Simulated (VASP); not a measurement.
# Ge (Cmmm) in VASP: a series of runs, part 3 of 3

VASP 6.6.1. The steps go on from the part before.

## (5) Phonons, r2SCAN

Input file POSCAR:

```
Ge
1.0
    1.3971490000     -2.6005160000      0.0000000000
    1.3971490000      2.6005160000      0.0000000000
    0.0000000000      0.0000000000      2.6982310000
Ge
1
Direct
    0.5000000000      0.5000000000      0.0000000000
```

Input file INCAR.step1:

```
SYSTEM = Ge
PREC = Accurate
ENCUT = 600
EDIFF = 1E-8
ISMEAR = 0
SIGMA = 0.05
LREAL = .FALSE.
LASPH = .TRUE.
NELM = 60
ALGO = Normal
ISIF = 3
LWAVE = .FALSE.
LCHARG = .FALSE.
METAGGA = R2SCAN
LMIXTAU = .TRUE.
IBRION = 2
NSW = 40
EDIFFG = -0.002
```

Input file INCAR.step2:

```
SYSTEM = Ge
PREC = Accurate
ENCUT = 600
EDIFF = 1E-8
ISMEAR = 0
SIGMA = 0.05
LREAL = .FALSE.
LASPH = .TRUE.
NELM = 60
ALGO = Normal
ISIF = 2
LWAVE = .FALSE.
LCHARG = .FALSE.
METAGGA = R2SCAN
LMIXTAU = .TRUE.
IBRION = 6
NFREE = 2
POTIM = 0.015
NSW = 1
```

Input file KPOINTS:

```
Automatic mesh
0
G
  8 8 7
  0 0 0
```

Potentials or basis: VASP PAW PBE potentials, release 64 (Ge_d).

The run is started by

```sh
cat potpaw_PBE.64/Ge_d/POTCAR > POTCAR
cp INCAR.step1 INCAR
mpirun -np 1 vasp_std > vasp.out
cp CONTCAR POSCAR
cp INCAR.step2 INCAR
mpirun -np 1 vasp_std > vasp.out
```

OUTCAR:

```text
SYSTEM = Ge
   PREC = Accurate
   ENCUT = 600
   EDIFF = 1E-8
   ISMEAR = 0
   LREAL = .FALSE.
   LASPH = .TRUE.
   NELM = 60
   ISIF = 2
   METAGGA = R2SCAN
   IBRION = 6
   NFREE = 2
   POTIM = 0.015
   NSW = 1

 ion  position               nearest neighbor table
   1  0.500  0.500  0.000-

  LATTYP: Found a base centered orthorhombic cell.
 ALAT       =     2.8382185986
 B/A-ratio  =     1.7315382529
 C/A-ratio  =     0.9369218186

  Lattice vectors:

 A1 = (   1.4191092993,  -2.4572420368,   0.0000000000)
 A2 = (   1.4191092993,   2.4572420368,   0.0000000000)
 A3 = (   0.0000000000,   0.0000000000,   2.6591889310)

Analysis of symmetry for initial positions (statically):
=====================================================================
 Subroutine PRICEL returns:
 Original cell was already a primitive cell.

 Routine SETGRP: Setting up the symmetry group for a
 base centered orthorhombic supercell.

 Subroutine GETGRP returns: Found  8 space group operations
 (whereof  8 operations were pure point group operations)
 out of a pool of  8 trial point group operations.

The static configuration has the point symmetry D_2h.

Analysis of symmetry for dynamics (positions and initial velocities):
=====================================================================
 Subroutine PRICEL returns:
 Original cell was already a primitive cell.

 Routine SETGRP: Setting up the symmetry group for a
 base centered orthorhombic supercell.

 Subroutine GETGRP returns: Found  8 space group operations
 (whereof  8 operations were pure point group operations)
 out of a pool of  8 trial point group operations.

The dynamic configuration has the point symmetry D_2h.

 Subroutine INISYM returns: Found  8 space group operations
 (whereof  8 operations are pure point group operations),
[... 365 lines left out ...]
 E-fermi :   6.3365     XC(G=0): -12.4112

 val. band max:        6.2631431959   @ k =   0.3750   0.2500   0.2857
 cond. band min:       6.3571784292   @ k =   0.3750   0.2500   0.4286
 fundamental gap:      0.0940352333
 Fermi energy:         6.3365146224

 k-point     1 :       0.0000    0.0000    0.0000
  band No.  band energies     occupation
      1     -18.8522      2.00000
      2     -18.7446      2.00000
      3     -18.7444      2.00000
      4     -18.5768      2.00000
      5     -18.5767      2.00000
      6      -7.2811      2.00000
      7      13.8463      0.00000
      8      15.6387      0.00000
      9      15.6445      0.00000
     10      17.4575      0.00000
     11      21.7563      0.00000
[... 309 lines left out ...]
 k-point    24 :       0.2500   -0.0000    0.1429
  band No.  band energies     occupation
      1     -18.7924      2.00000
      2     -18.7332      2.00000
      3     -18.6703      2.00000
      4     -18.6260      2.00000
      5     -18.5998      2.00000
      6      -5.2330      2.00000
      7       7.9398      0.00000
      8      11.4270      0.00000
      9      13.1743      0.00000
     10      17.5135      0.00000
     11      23.8815      0.00000

 [... further k-points ...]

------------------------ aborting loop because EDIFF is reached ----------------------------------------

  FORCE on cell =-STRESS in cart. coord.  units (eV):
  Direction    XX          YY          ZZ          XY          YZ          ZX
  --------------------------------------------------------------------------------------
  -------------------------------------------------------------------------------------
  Total        0.0005549      0.0039147      0.0045120      0.0000000      0.0000000      0.0000000
  in kB        0.0479418      0.3381943      0.3897932      0.0000000      0.0000000      0.0000000
  external PRESSURE =       0.2586431 kB  Pullay stress =       0.0000000 kB
[... 16 lines left out ...]
  FREE ENERGIE OF THE ION-ELECTRON SYSTEM (eV)
  ---------------------------------------------------
  free  energy   TOTEN  =       -13.4822314210 eV

  energy  without entropy=      -13.4814890104  energy(sigma->0) =      -13.48186022

 INTERNAL STRAIN TENSORS FROM DISPLACED ATOMS
 ============================================

 INTERNAL STRAIN TENSOR FOR ION    1 for displacements in x,y,z  (eV/Angst):
          X           Y           Z          XY          YZ          ZX
  --------------------------------------------------------------------------------
  x     0.00000     0.00000     0.00000     0.00000     0.00000     0.00000
  y     0.00000     0.00000     0.00000     0.00000     0.00000     0.00000
  z     0.00000     0.00000     0.00000     0.00000     0.00000     0.00000

 Eigenvectors and eigenvalues of the dynamical matrix
 ----------------------------------------------------

   1 f/i=    0.000000 THz     0.000000 2PiTHz    0.000000 cm-1     0.000000 meV
             X         Y         Z           dx          dy          dz
      1.419109  0.000000  0.000000    -1.000000   -0.000000    0.000000

   2 f/i=    0.000000 THz     0.000000 2PiTHz    0.000000 cm-1     0.000000 meV
             X         Y         Z           dx          dy          dz
      1.419109  0.000000  0.000000     0.000000    0.000000    1.000000

   3 f/i=    0.000000 THz     0.000000 2PiTHz    0.000000 cm-1     0.000000 meV
             X         Y         Z           dx          dy          dz
      1.419109  0.000000  0.000000    -0.000000    1.000000    0.000000

 ELASTIC MODULI CONTR FROM IONIC RELAXATION (kBar)
 Direction    XX          YY          ZZ          XY          YZ          ZX
 --------------------------------------------------------------------------------
 XX           0.0000      0.0000      0.0000      0.0000      0.0000      0.0000
 YY           0.0000      0.0000      0.0000      0.0000      0.0000      0.0000
 ZZ           0.0000      0.0000      0.0000      0.0000      0.0000      0.0000
 XY           0.0000      0.0000      0.0000      0.0000      0.0000      0.0000
 YZ           0.0000      0.0000      0.0000      0.0000      0.0000      0.0000
 ZX           0.0000      0.0000      0.0000      0.0000      0.0000      0.0000
 --------------------------------------------------------------------------------
```

OUTCAR.step1:

```text
SYSTEM = Ge
   PREC = Accurate
   ENCUT = 600
   EDIFF = 1E-8
   ISMEAR = 0
   LREAL = .FALSE.
   LASPH = .TRUE.
   NELM = 60
[... 732 lines left out ...]
  -------------------------------------------------------------------------------------
  Total       -0.0008856     -0.0010101     -0.0018182      0.0000000      0.0000000      0.0000000
  in kB       -0.0765087     -0.0872638     -0.1570774      0.0000000      0.0000000      0.0000000
  external PRESSURE =      -0.1069500 kB  Pullay stress =       0.0000000 kB
[... 16 lines left out ...]
  FREE ENERGIE OF THE ION-ELECTRON SYSTEM (eV)
  ---------------------------------------------------
  free  energy   TOTEN  =       -13.4826430161 eV

  energy  without entropy=      -13.4819008053  energy(sigma->0) =      -13.48227191

 reached required accuracy - stopping structural energy minimisation
```

Wall time 16 min (1 thread of Intel Xeon Platinum 8259CL at 2.50GHz (Skylake/Cascade Lake), shared host); peak memory 0.18 GiB.

Results:

```
Relaxed volume                         : 18.55 Å³/atom
Relaxed cell                           : a = 2.838 Å, b = 2.838 Å, c = 2.659 Å, α = 90.00°, β = 90.00°, γ = 119.99°
Space group after relaxing (to 0.05 Å) : P6/mmm (No. 191)
```

The path:
| step | energy change (eV) | largest force (eV/Å) | pressure (GPa) | volume (Å³) |
| --- | --- | --- | --- | --- |
| 1 | 0.0000 | 0.0000 | -3.12 | 19.61 |
| 2 | -0.0145 | 0.0000 | 0.12 | 18.54 |
| 3 | -0.0147 | 0.0000 | 0.58 | 18.43 |
| 4 | -0.0147 | 0.0000 | 0.49 | 18.45 |
| 5 | -0.0180 | 0.0000 | 0.37 | 18.49 |
| 6 | -0.0170 | 0.0000 | -0.12 | 18.61 |
| 7 | -0.0195 | 0.0000 | 0.05 | 18.55 |
| 8 | -0.0206 | 0.0000 | -0.14 | 18.57 |
| 9 | -0.0208 | 0.0000 | -0.18 | 18.58 |
| 10 | -0.0208 | 0.0000 | -0.19 | 18.59 |
| 11 | -0.0210 | 0.0000 | -0.11 | 18.57 |
| 12 | -0.0210 | 0.0000 | -0.04 | 18.55 |
| 13 | -0.0210 | 0.0000 | 0.11 | 18.52 |
| 14 | -0.0210 | 0.0000 | 0.01 | 18.54 |
| 15 | -0.0210 | 0.0000 | 0.00 | 18.54 |
| 16 | -0.0210 | 0.0000 | -0.01 | 18.54 |
| 17 | -0.0210 | 0.0000 | -0.01 | 18.55 |
| 18 | -0.0210 | 0.0000 | -0.01 | 18.55 |

Final structure:
```xyz
1
Lattice="1.4191 -2.4572 0.0000 1.4191 2.4572 0.0000 0.0000 0.0000 2.6592" Properties=species:S:1:pos:R:3 pbc="T T T"
Ge    1.4191    0.0000    0.0000
```

Caveat: the PAW data sets were made with another functional, which shifts forces and pressure a little.

## (6) Density of states, M06-L, spin-orbit coupling, no magnetisation

Input file INCAR:

```
PREC = Accurate
ENCUT = 520
EDIFF = 1E-7
ISMEAR = -5
SIGMA = 0.05
LREAL = False
LASPH = True
NELM = 80
ALGO = All
ISIF = 2
LWAVE = False
LCHARG = False
MAGMOM = 0 0 0
LORBIT = 11
LSORBIT = True
GGA_COMPAT = False
METAGGA = M06L
LMIXTAU = True
LMAXMIX = 6
NEDOS = 2001
```

Input file KPOINTS:

```
regular mesh
0
Gamma
  8 8 7
```

POSCAR is that of step 5.

Potentials or basis: VASP PAW PBE potentials, release 54 (Ge_d).

The run is started by

```sh
cat potpaw_PBE.54/Ge_d/POTCAR > POTCAR
mpirun -np 1 vasp_ncl > vasp.out
```

Run time: 18 min. Hardware: 1 thread of Intel Xeon Platinum 8259CL at 2.50GHz (Skylake/Cascade Lake), shared host; peak memory 0.3 GiB.

It converged, with:

* Free energy: -15.4449 eV
* Pressure: -53.1 GPa
* Valence electrons inside the program's atomic spheres: Ge 12.34

Stress tensor (GPa, compression positive):
```
-49.64   0.00   0.00
  0.00 -55.53   0.00
  0.00   0.00 -54.15
```

Caveat: the pressure on the cell as given is tens of GPa; the PAW data sets were made with another functional, which shifts forces and pressure a little.

## (7) The reference run

An earlier run on the cell as given: functional PBE; potentials or basis VASP PAW PBE potentials, release 64 (Ge_d); cutoff 520 eV; k mesh 11 × 11 × 10; occupations fermi-dirac, width 0.05 eV; no spin polarisation.

* Pressure: -0.6 GPa
* Band gap on the k mesh: none (metal or under the smearing width)

## (8) Summary

| task | level | potentials or basis | spin | cell | k mesh | cutoff (eV) | smearing | other keys | pressure (GPa) |
| --- | --- | --- | --- | --- | --- | --- | --- | --- | --- |
| phonons | LDA | VASP PAW LDA potentials, release 64 (Ge_d) | off | relaxed | 8 × 8 × 7 | 600 | fermi-dirac 0.05 eV | - | - |
| phonons | r2SCAN | VASP PAW PBE potentials, release 64 (Ge_d) | off | relaxed | 8 × 8 × 7 | 600 | gaussian 0.05 eV | - | - |
| density of states | M06-L | VASP PAW PBE potentials, release 54 (Ge_d) | SOC, no magnetisation | as given | 8 × 8 × 7 | 520 | tetrahedron | ALGO = All; LMAXMIX = 6 | -53.1 |
| single point | PBE | VASP PAW PBE potentials, release 64 (Ge_d) | off | as given | 11 × 11 × 10 | 520 | fermi-dirac 0.05 eV | - | -0.6 |

Caveats: the PAW data sets were made with another functional, which shifts forces and pressure a little (some runs); the pressure on the cell as given is tens of GPa (some runs).

Total energies depend on the potentials used, so only differences within one code and one set of settings carry meaning.
